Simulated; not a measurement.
**Te: stiffness from a series of strains**

```
CELL_PARAMETERS angstrom
4.45800 0.00000 0.00000
-2.22900 3.86074 0.00000
0.00000 0.00000 5.92500
ATOMIC_POSITIONS crystal
Te 0.74500 0.00000 0.33333
Te 0.00000 0.74500 0.66667
Te 0.25500 0.25500 0.00000
```

Atoms are numbered in the order listed.

The cell is COD entry 1531230, as deposited and not checked against the literature; nothing was relaxed.

Spin–orbit coupling is left out, though it moves levels of the heavy atoms by tenths of an eV or more.

Level of theory: DFT, LDA, all-electron LAPW, scalar-relativistic.

Sampling and basis: a Γ-centred 9×9×6 k mesh, Fermi–Dirac smearing of 0.08 eV, basis error target 0.5 meV/atom, no spin polarisation.

The strain is applied along the Cartesian axes of the cell as listed (γ is the engineering shear, twice εxy = εyz = εzx). Fractional coordinates are held (clamped ions).

σ is the change of stress from the unstrained cell, whose pressure is -0.30 GPa (positive in compression); in σ tension is positive, so slopes are stress–strain coefficients at that pressure.

Only quantities that a quadratic follows smoothly over the whole series are listed; rougher ones are left out.

```
      γ  σxy (GPa)  σyz (GPa)
-0.0300       0.11      -1.55
-0.0100       0.04      -0.51
 0.0000       0.00       0.00
 0.0100      -0.04       0.50
 0.0200      -0.09       0.99
 0.0300      -0.15       1.46
```

**Question.** Fit the series and read off the stiffness at zero strain.

**Answer.** Least-squares fits y = p0 + p1 x + p2 x² to the rows give σxy (GPa): p1 = -4.27, p2 = -24; σyz (GPa): p1 = 50.2, p2 = -50.

**Question.** One run, at γ = -0.0200, is withheld. Predict its row.

**Answer.** The fits give 0.08, -1.02; the run gave 0.08, -1.03.

Timing: 7 timed runs behind this (inputs of 3 atoms) took 2 to 7.8 min of wall time each (median 7.6 min), on one thread of Arm Neoverse V2. Launch command: `dft run input.yaml --threads 1 --pin off --max-ram 6144MiB --backend cpu --events-out ev --progress --plain --runs-dir out`. The hosts were shared, and the program was a development build.
